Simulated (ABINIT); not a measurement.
Crystal: ScAs.

```
As Sc
1.0
     0.00000    2.73200    2.73200
     2.73200    0.00000    2.73200
     2.73200    2.73200    0.00000
As Sc
1 1
Cartesian
  2.7320 2.7320 2.7320
  0.0000 0.0000 0.0000
```

Base run:

- Program: ABINIT 10.8.3 (patched build)
- Functional: PBE
- Potentials or basis: JTH PAW PBE v2.0
- Cutoff: 408 eV
- k mesh: 8 × 8 × 8
- Occupations: fermi-dirac, width 0.05 eV
- Spin: no spin polarisation

Its results: band gap on the k mesh none (metal or under the smearing width); pressure 0.9 GPa.

Problem. The run is repeated on the same cell with these changes: functional from PBE to BLYP. What comes out?

Solution. Band gap on the k mesh none (metal or under the smearing width); pressure 4.7 GPa.

BLYP binds less tightly than PBE, so the same cell stands under more pressure.

Caveats: the PAW data sets were made with another functional, which shifts forces and pressure a little (some runs).

Timing: of two timed runs behind this (inputs of 2 atoms), the shorter took 24 s of wall time and the longer 67 s, on one thread of Arm Neoverse V1 or Intel Xeon Platinum 8259CL (Skylake/Cascade Lake). The hosts were shared with other jobs, which can slow a run.
